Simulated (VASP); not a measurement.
The system is LaTe.

```xyz
2
Lattice="0.0000 3.2180 3.2180 3.2180 0.0000 3.2180 3.2180 3.2180 0.0000" Properties=species:S:1:pos:R:3 pbc="T T T"
La    0.0000    0.0000    0.0000
Te    3.2180    3.2180    3.2180
```

| Property | Result |
| --- | --- |
| Program | VASP 6.6.1 |
| Task | relaxation of cell and atoms |
| Functional | PBE |
| Potentials or basis | VASP PAW PBE potentials, release 64 (La, Te) |
| Cutoff | 600 eV |
| k mesh | 7 × 7 × 7 |
| Occupations | fermi-dirac, width 0.05 eV |
| Spin | no spin polarisation |

At the start: pressure 1.3 GPa; volume 33.32 Å³/atom.

Where does the relaxation end?

Over 3 steps the energy falls by 3.1 meV/atom and the volume is 34.10 Å³/atom (+2.3 %); space group Fm-3m (No. 225, to 0.05 Å).

The path:
| step | energy change (eV) | largest force (eV/Å) | pressure (GPa) | volume (Å³) |
| --- | --- | --- | --- | --- |
| 1 | 0.0000 | 0.0000 | 1.32 | 66.65 |
| 2 | -0.0030 | 0.0000 | -0.90 | 69.33 |
| 3 | -0.0062 | 0.0000 | 0.01 | 68.19 |

Final structure:
```yaml
crystal:
  lattice:
    - [0.00000, 3.24269, 3.24269]
    - [3.24269, 0.00000, 3.24269]
    - [3.24269, 3.24269, 0.00000]
  atoms:
    - { symbol: La, position: [0.00000, 0.00000, 0.00000] }
    - { symbol: Te, position: [0.50000, 0.50000, 0.50000] }
```

Cost: the PBE cell relaxation behind this (2 atoms in its input) took 3.4 min on one MPI rank of Intel Xeon Platinum 8175M (Skylake/Cascade Lake). The command was `mpirun -np 1 vasp_std > vasp.out`. The host was shared, so the time is rough.
